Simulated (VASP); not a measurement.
# Al2O3 (R-3) in VASP: notebook

Runs on Al2O3. Level: PBE. Tasks: relaxation of cell and atoms.

All numbers are computed with VASP 6.6.1; they aren't measurements. Logs are shortened: lines on timing, memory, paths and dates and some standing lists are left out, and cuts for length are marked.

### Step 1. The structure

It takes space group R-3 (No. 148, trigonal). Conventional cell: a = 4.798 Å, b = 4.798 Å, c = 13.388 Å, α = 90.00°, β = 90.00°, γ = 120.00°. Al (site symmetry 3) is surrounded by 6 O at 1.83 to 2.00 Å. Al (site symmetry -3) has 6 O at 1.92 Å as nearest neighbours. Around Al (site symmetry -3) lie 6 O at 1.91 Å. O (site symmetry 1) has 4 Al at 1.83 to 2.00 Å as nearest neighbours.

Measurements of this composition are mostly on another form, of space group No. 167.

### Step 2. Relaxation of cell and atoms, PBE

INCAR reads:

```
PREC = Accurate
ENCUT = 600
EDIFF = 1E-6
ISMEAR = -1
SIGMA = 0.05
LREAL = F
LASPH = T
NELM = 60
ALGO = Normal
ISIF = 3
LWAVE = F
LCHARG = F
GGA = PE
IBRION = 2
NSW = 40
EDIFFG = -0.01
PSTRESS = 0
```

KPOINTS reads:

```
regular mesh
0
Gamma
  5 5 5
```

POSCAR reads:

```
Al2O3
1.0
    2.3988000139      1.3849478338      4.4627087000
   -2.3988000139      1.3849478338      4.4627087000
    0.0000000000     -2.7698956675      4.4627087000
Al O
4 6
Direct
    0.6931981500      0.6931981500      0.6931981500
    0.3068018500      0.3068018500      0.3068018500
    0.5000000000      0.5000000000      0.5000000000
    0.0000000000      0.0000000000      0.0000000000
    0.1079725200      0.3960377100      0.7203614700
    0.2796385300      0.8920274800      0.6039622900
    0.6039622900      0.2796385300      0.8920274800
    0.3960377100      0.7203614700      0.1079725200
    0.7203614700      0.1079725200      0.3960377100
    0.8920274800      0.6039622900      0.2796385300
```

Potentials or basis: VASP PAW PBE potentials, release 64 (Al, O).

Started as:

```console
cat potpaw_PBE.64/Al/POTCAR potpaw_PBE.64/O/POTCAR > POTCAR
mpirun -np 1 vasp_std > vasp.out
```

OUTCAR:

```text
PREC = Accurate
   ENCUT = 600
   EDIFF = 1E-6
   ISMEAR = -1
   LREAL = F
   LASPH = T
   NELM = 60
   ISIF = 3
   GGA = PE
   IBRION = 2
   NSW = 40
   EDIFFG = -0.01
   PSTRESS = 0

 ion  position               nearest neighbor table
   1  0.693  0.693  0.693-   5 1.83   8 1.83   9 1.83  10 2.00   6 2.00   7 2.00   3 2.59   4 2.79
                             4 2.79   4 2.79   2 2.86   2 2.86   2 2.86   3 3.35   3 3.35   3 3.35
   2  0.307  0.307  0.307-  10 1.83   7 1.83   6 1.83   5 2.00   9 2.00   8 2.00   3 2.59   4 2.79
                             4 2.79   4 2.79   1 2.86   1 2.86   1 2.86   3 3.35   3 3.35   3 3.35
   3  0.500  0.500  0.500-   7 1.92   8 1.92   6 1.92   9 1.92   5 1.92  10 1.92   1 2.59   2 2.59
                             2 3.35   1 3.35   2 3.35   2 3.35   1 3.35   1 3.35
   4  0.000  0.000  0.000-   7 1.91   8 1.91   6 1.91   9 1.91   5 1.91  10 1.91   1 2.79   1 2.79
                             2 2.79   2 2.79   1 2.79   2 2.79
   5  0.108  0.396  0.720-   1 1.83   4 1.91   3 1.92   2 2.00
   6  0.280  0.892  0.604-   2 1.83   4 1.91   3 1.92   1 2.00
   7  0.604  0.280  0.892-   2 1.83   4 1.91   3 1.92   1 2.00
   8  0.396  0.720  0.108-   1 1.83   4 1.91   3 1.92   2 2.00
   9  0.720  0.108  0.396-   1 1.83   4 1.91   3 1.92   2 2.00
  10  0.892  0.604  0.280-   2 1.83   4 1.91   3 1.92   1 2.00

  LATTYP: Found a trigonal (rhomboedric) cell.
 ALAT       =     5.2524366679
 COS(alpha) =     0.5828459811

  Lattice vectors:

 A1 = (   2.3988000139,   1.3849478338,   4.4627087000)
 A2 = (  -2.3988000139,   1.3849478338,   4.4627087000)
 A3 = (   0.0000000000,  -2.7698956675,   4.4627087000)

Analysis of symmetry for initial positions (statically):
=====================================================================
 Subroutine PRICEL returns:
 Original cell was already a primitive cell.

 Routine SETGRP: Setting up the symmetry group for a
 trigonal (rhombohedral) supercell.

 Subroutine GETGRP returns: Found  6 space group operations
 (whereof  6 operations were pure point group operations)
 out of a pool of 12 trial point group operations.

The static configuration has the point symmetry S_6 .

Analysis of symmetry for dynamics (positions and initial velocities):
=====================================================================
 Subroutine PRICEL returns:
 Original cell was already a primitive cell.

 Routine SETGRP: Setting up the symmetry group for a
 trigonal (rhombohedral) supercell.

 Subroutine GETGRP returns: Found  6 space group operations
 (whereof  6 operations were pure point group operations)
 out of a pool of 12 trial point group operations.

The dynamic configuration has the point symmetry S_6 .

 Subroutine INISYM returns: Found  6 space group operations
 (whereof  6 operations are pure point group operations),
 and found     1 'primitive' translations

----------------------------------------------------------------------------------------

                                     Primitive cell

  volume of cell :      88.9564

  direct lattice vectors                    reciprocal lattice vectors
     2.398800014  1.384947834  4.462708700     0.208437551  0.120341476  0.074693052
    -2.398800014  1.384947834  4.462708700    -0.208437551  0.120341476  0.074693052
     0.000000000 -2.769895668  4.462708700     0.000000000 -0.240682952  0.074693052

  length of vectors
     5.252436668  5.252436668  5.252436668     0.252006618  0.252006618  0.252006618

  position of ions in fractional coordinates (direct lattice)
     0.693198150  0.693198150  0.693198150
     0.306801850  0.306801850  0.306801850
     0.500000000  0.500000000  0.500000000
     0.000000000  0.000000000  0.000000000
     0.107972520  0.396037710  0.720361470
     0.279638530  0.892027480  0.603962290
     0.603962290  0.279638530  0.892027480
     0.396037710  0.720361470  0.107972520
     0.720361470  0.107972520  0.396037710
     0.892027480  0.603962290  0.279638530

  ion indices of the primitive-cell ions
   primitive index   ion index
                 1           1
                 2           2
                 3           3
                 4           4
                 5           5
                 6           6
                 7           7
                 8           8
                 9           9
                10          10

----------------------------------------------------------------------------------------

 KPOINTS: regular mesh

Automatic generation of k-mesh.
 Grid dimensions read from file:
 generate k-points for:    5    5    5

 Generating k-lattice:

  Cartesian coordinates                     Fractional coordinates (reciprocal lattice)
     0.041687510  0.024068295  0.014938610     0.200000000  0.000000000  0.000000000
    -0.041687510  0.024068295  0.014938610     0.000000000  0.200000000  0.000000000
     0.000000000 -0.048136590  0.014938610     0.000000000  0.000000000  0.200000000

  Length of vectors
     0.050401324  0.050401324  0.050401324

  Shift w.r.t. Gamma in fractional coordinates (k-lattice)
     0.000000000  0.000000000  0.000000000

 Subroutine IBZKPT returns following result:
 ===========================================

 Found     23 irreducible k-points:

 Following reciprocal coordinates:
            Coordinates               Weight
  0.000000  0.000000  0.000000      1.000000
  0.200000  0.000000  0.000000      6.000000
  0.400000  0.000000  0.000000      6.000000
  0.200000  0.200000  0.000000      6.000000
  0.400000  0.200000  0.000000      6.000000
 -0.400000 -0.000000 -0.200000      6.000000
[... 15 lines left out ...]
  0.400000  0.400000  0.400000      2.000000
 -0.400000  0.400000  0.400000      6.000000
   k-points           NKPTS =     23   k-points in BZ     NKDIM =     23   number of bands    NBANDS=     30
   number of dos      NEDOS =    301   number of ions     NIONS =     10
   total plane-waves  NPLWV =  74088
   dimension x,y,z NGX =    42 NGY =   42 NGZ =   42
   dimension x,y,z NGXF=    84 NGYF=   84 NGZF=   84
   ions per type =               4   6
   NGX,Y,Z   is equivalent  to a cutoff of  13.29, 13.29, 13.29 a.u.
   NGXF,Y,Z  is equivalent  to a cutoff of  26.59, 26.59, 26.59 a.u.
 SYSTEM =  unknown system
   PREC   = accura    normal or accurate (medium, high low for compatibility)
   ISTART =      0    job   : 0-new  1-cont  2-samecut
   ICHARG =      2    charge: 1-file 2-atom 10-const
   ISPIN  =      1    spin polarized calculation?
   LNONCOLLINEAR =      F non collinear calculations
   LSORBIT =      F    spin-orbit coupling
   LASPH  =      T    aspherical Exc in radial PAW
   ENCUT  =  600.0 eV  44.10 Ry    6.64 a.u.  10.49 10.49 10.49*2*pi/ulx,y,z
   NELM   =     60;   NELMIN=  2; NELMDL= -5     # of ELM steps
   EDIFF  = 0.1E-05   stopping-criterion for ELM
   LREAL  =      F    real-space projection
   EDIFFG = -.1E-01   stopping-criterion for IOM
   NSW    =     40    number of steps for IOM
   IBRION =      2    ionic relax: 0-MD 1-quasi-New 2-CG
   NFREE  =      1    steps in history (QN), initial steepest desc. (CG)
   ISIF   =      3    stress and relaxation
   ISYM   =      2    0-nonsym 1-usesym 2-fastsym
   POTIM  = 0.5000    time-step for ionic-motion
   TEBEG  =    0.0;   TEEND  =   0.0 temperature during run
   PSTRESS=    0.0 pullay stress
   NELECT =      48.0000    total number of electrons
   NUPDOWN=      -1.0000    fix difference up-down
   EMIN   =  10.00;   EMAX   =-10.00  energy-range for DOS
   EFERMI =   0.00;   METHOD = LEGACY
   ISMEAR =    -1;   SIGMA  =   0.05  broadening in eV -4-tet -1-fermi 0-gaus
   EFERMI_NEDOS =   21; number of points for ismear=-14 and -15
   IALGO  =     38    algorithm
   IMIX   =      4    mixing-type and parameters
     AMIX     =   0.40;   BMIX     =  1.00
     AMIX_MAG =   1.60;   BMIX_MAG =  1.00
  volume/ion in A,a.u.               =       8.90        60.03
  Fermi-wavevector in a.u.,A,eV,Ry     =   1.332793  2.518614 24.168548  1.776338
  Thomas-Fermi vector in A             =   2.461701
   LORBIT       =      0    0 simple, 1 ext, 2 COOP (PROOUT), +10 PAW based schemes
   GGA     = PE    functional components
   LHFCALC =     F    Hartree Fock is set to
   AEXX    =    0.0000 exact exchange contribution
   IVDW    =     0    specifies the selected vdW correction
   LEPSILON=     F    determine dielectric tensor
   LRPA    =     F    only Hartree local field effects (RPA)
 conjugate gradient relaxation of ions
 non-spin polarized calculation
  energy-cutoff  :      600.00
  volume of cell :       88.96
 maximum number of plane-waves:      3000
 NGX is ok and might be reduce to    42
   NGX = 21   NGY = 21   NGZ = 21

--------------------------------------- Ionic step        1  -------------------------------------------

 number of electron      47.9999995 magnetization

 Free energy of the ion-electron system (eV)
  ---------------------------------------------------
  ext. energy  EPLUGINS =         0.00000000
  ---------------------------------------------------
  free energy    TOTEN  =       -74.09765759 eV

  energy without entropy =      -74.09765759  energy(sigma->0) =      -74.09765759

------------------------ aborting loop because EDIFF is reached ----------------------------------------

  FORCE on cell =-STRESS in cart. coord.  units (eV):
  Direction    XX          YY          ZZ          XY          YZ          ZX
  --------------------------------------------------------------------------------------
  -------------------------------------------------------------------------------------
  Total        4.3019423      4.3019423      4.1109957     -0.0000000      0.0000000      0.0000000
  in kB       77.4814813     77.4814813     74.0423769     -0.0000002      0.0000000      0.0000000
  external PRESSURE =      76.3351132 kB  Pullay stress =       0.0000000 kB
[... 113 lines left out ...]
  FREE ENERGIE OF THE ION-ELECTRON SYSTEM (eV)
  ---------------------------------------------------
  free  energy   TOTEN  =       -74.1652929647 eV

  energy  without entropy=      -74.1652929646  energy(sigma->0) =      -74.16529296

[... ionic steps 4 to 7 ...]

--------------------------------------- Ionic step        8  -------------------------------------------

 number of electron      48.0000003 magnetization

------------------------ aborting loop because EDIFF is reached ----------------------------------------

  FORCE on cell =-STRESS in cart. coord.  units (eV):
  Direction    XX          YY          ZZ          XY          YZ          ZX
  --------------------------------------------------------------------------------------
  -------------------------------------------------------------------------------------
  Total       -0.0382926     -0.0382926     -0.0331031     -0.0000000     -0.0000000      0.0000000
  in kB       -0.6671243     -0.6671243     -0.5767149     -0.0000003     -0.0000000      0.0000000
  external PRESSURE =      -0.6369878 kB  Pullay stress =       0.0000000 kB
[... 73 lines left out ...]
  energy  without entropy=      -74.1674487087  energy(sigma->0) =      -74.16744871

--------------------------------------- Ionic step       10  -------------------------------------------

 number of electron      48.0000002 magnetization

 Free energy of the ion-electron system (eV)
  ---------------------------------------------------
  ext. energy  EPLUGINS =         0.00000000
  ---------------------------------------------------
  free energy    TOTEN  =       -74.16744936 eV

  energy without entropy =      -74.16744936  energy(sigma->0) =      -74.16744936

 E-fermi :   6.3026     XC(G=0): -11.1801

 val. band max:        5.1047661443   @ k =   0.2000   0.2000   0.2000
 cond. band min:      10.7805858397   @ k =   0.0000   0.0000   0.0000
 fundamental gap:      5.6758196954
 Fermi energy:         6.3025956910

 k-point     1 :       0.0000    0.0000    0.0000
  band No.  band energies     occupation
      1     -13.8850      2.00000
      2     -11.6274      2.00000
      3     -11.2985      2.00000
      4     -11.2985      2.00000
      5     -11.2834      2.00000
      6     -11.2834      2.00000
[... 785 lines left out ...]
  FREE ENERGIE OF THE ION-ELECTRON SYSTEM (eV)
  ---------------------------------------------------
  free  energy   TOTEN  =       -74.1674493617 eV

  energy  without entropy=      -74.1674493617  energy(sigma->0) =      -74.16744936

 reached required accuracy - stopping structural energy minimisation
```

Run time: 3.8 min. Hardware: 1 thread of Intel Xeon 6975P-C (Granite Rapids), shared host; peak memory 0.28 GiB.

What came out:

```
Free energy                            : -74.1674 eV
Relaxed volume                         : 9.19 Å³/atom
Relaxed cell                           : a = 5.314 Å, b = 5.314 Å, c = 5.314 Å, α = 54.27°, β = 54.27°, γ = 54.27°
Space group after relaxing (to 0.05 Å) : R-3 (No. 148)
Energy gained by relaxing              : 7.0 meV/atom
Ionic steps                            : 10
Pressure after relaxing                : 0.0 GPa
Largest force after relaxing           : 0.010 eV/Å
Band gap on the k mesh                 : 5.68 eV, indirect (least direct gap 5.69 eV)
```

Forces in eV/Å, atoms in the order of the input:
```
Al   0.000  0.000 -0.010
Al   0.000  0.000  0.010
Al   0.000  0.000  0.000
Al   0.000  0.000  0.000
O   -0.001 -0.004  0.000
O   -0.004 -0.001  0.000
O    0.003 -0.003  0.000
O   -0.003  0.003  0.000
O    0.004  0.001  0.000
O    0.001  0.004  0.000
```

The path:
| step | energy change (eV) | largest force (eV/Å) | pressure (GPa) | volume (Å³) |
| --- | --- | --- | --- | --- |
| 1 | 0.0000 | 0.2434 | 7.63 | 88.96 |
| 2 | -0.0023 | 0.4148 | -6.37 | 94.53 |
| 3 | -0.0676 | 0.1085 | 0.16 | 91.70 |
| 4 | -0.0676 | 0.1022 | 0.29 | 91.65 |
| 5 | -0.0696 | 0.0247 | 0.12 | 91.85 |
| 6 | -0.0696 | 0.0271 | 0.13 | 91.86 |
| 7 | -0.0698 | 0.0167 | -0.08 | 91.97 |
| 8 | -0.0698 | 0.0167 | -0.06 | 91.96 |
| 9 | -0.0698 | 0.0105 | 0.02 | 91.94 |
| 10 | -0.0698 | 0.0099 | 0.03 | 91.94 |

Final structure:
```yaml
crystal:
  lattice:
    - [2.42382, 1.39939, 4.51751]
    - [-2.42382, 1.39939, 4.51751]
    - [0.00000, -2.79879, 4.51751]
  atoms:
    - { symbol: Al, position: [0.69341, 0.69341, 0.69341] }
    - { symbol: Al, position: [0.30659, 0.30659, 0.30659] }
    - { symbol: Al, position: [0.50000, 0.50000, 0.50000] }
    - { symbol: Al, position: [0.00000, 0.00000, 0.00000] }
    - { symbol: O, position: [0.10783, 0.39621, 0.72046] }
    - { symbol: O, position: [0.27954, 0.89217, 0.60379] }
    - { symbol: O, position: [0.60379, 0.27954, 0.89217] }
    - { symbol: O, position: [0.39621, 0.72046, 0.10783] }
    - { symbol: O, position: [0.72046, 0.10783, 0.39621] }
    - { symbol: O, position: [0.89217, 0.60379, 0.27954] }
```

Caveat: an odd mesh through Γ misses points on the zone boundary, where band edges often lie.

### Step 3. Relaxation of cell and atoms, PBE

INCAR reads:

```
PREC = Accurate ; ENCUT = 600
EDIFF = 1E-6 ; ISMEAR = -1
SIGMA = 0.05 ; LREAL = False
LASPH = True ; NELM = 100
ALGO = Fast ; ISIF = 3
LWAVE = False ; LCHARG = False
GGA = PE ; IBRION = 2
NSW = 40 ; EDIFFG = -0.01
```

KPOINTS reads:

```
regular mesh
0
Gamma
  7 7 7
```

POSCAR is that of step 2.

Potentials or basis: VASP PAW PBE potentials, release 64 (Al, O).

Started as:

```console
cat potpaw_PBE.64/Al/POTCAR potpaw_PBE.64/O/POTCAR > POTCAR
mpirun -np 1 vasp_std > vasp.out
```

It took 7.4 min on 1 thread of Intel Xeon 6975P-C (Granite Rapids), shared host; peak memory 0.35 GiB.

Results (log left out):

| Quantity | Value |
| --- | --- |
| Free energy | -74.1674 eV |
| Relaxed volume | 9.20 Å³/atom |
| Relaxed cell | a = 5.315 Å, b = 5.315 Å, c = 5.315 Å, α = 54.27°, β = 54.27°, γ = 54.27° |
| Space group after relaxing (to 0.05 Å) | R-3 (No. 148) |
| Energy gained by relaxing | 7.0 meV/atom |
| Ionic steps | 8 |
| Pressure after relaxing | 0.0 GPa |
| Largest force after relaxing | 0.010 eV/Å |
| Band gap on the k mesh | 5.67 eV, indirect (least direct gap 5.69 eV) |

Forces in eV/Å, atoms in the order of the input:
```
Al   0.000  0.000 -0.010
Al   0.000  0.000  0.010
Al   0.000  0.000  0.000
Al   0.000  0.000  0.000
O   -0.001 -0.001 -0.004
O   -0.002  0.000  0.004
O    0.001 -0.001  0.004
O   -0.001  0.001 -0.004
O    0.002  0.000 -0.004
O    0.001  0.001  0.004
```

Step by step:
| step | energy change (eV) | largest force (eV/Å) | pressure (GPa) | volume (Å³) |
| --- | --- | --- | --- | --- |
| 1 | 0.0000 | 0.2432 | 7.63 | 88.96 |
| 2 | -0.0024 | 0.4144 | -6.36 | 94.52 |
| 3 | -0.0677 | 0.1086 | 0.18 | 91.70 |
| 4 | -0.0696 | 0.0271 | 0.00 | 91.91 |
| 5 | -0.0696 | 0.0282 | -0.02 | 91.92 |
| 6 | -0.0698 | 0.0179 | 0.04 | 91.93 |
| 7 | -0.0698 | 0.0180 | 0.05 | 91.93 |
| 8 | -0.0698 | 0.0095 | -0.02 | 91.96 |

Final structure:
```
Al O
1.0
     2.42401    1.39950    4.51801
    -2.42401    1.39950    4.51801
     0.00000   -2.79901    4.51801
Al O
4 6
Direct
  0.69340 0.69340 0.69340
  0.30660 0.30660 0.30660
  0.50000 0.50000 0.50000
  0.00000 0.00000 0.00000
  0.10782 0.39620 0.72049
  0.27951 0.89218 0.60380
  0.60380 0.27951 0.89218
  0.39620 0.72049 0.10782
  0.72049 0.10782 0.39620
  0.89218 0.60380 0.27951
```

Levels at points of the mesh, in eV from the valence-band top:
| k point | band 22 | band 23 | band 24 | band 25 | band 26 | band 27 |
| --- | --- | --- | --- | --- | --- | --- |
| (0.00, 0.00, 0.00) | -0.05 | -0.01 | -0.01 | 5.67 | 8.77 | 10.52 |

Caveat: an odd mesh through Γ misses points on the zone boundary, where band edges often lie.
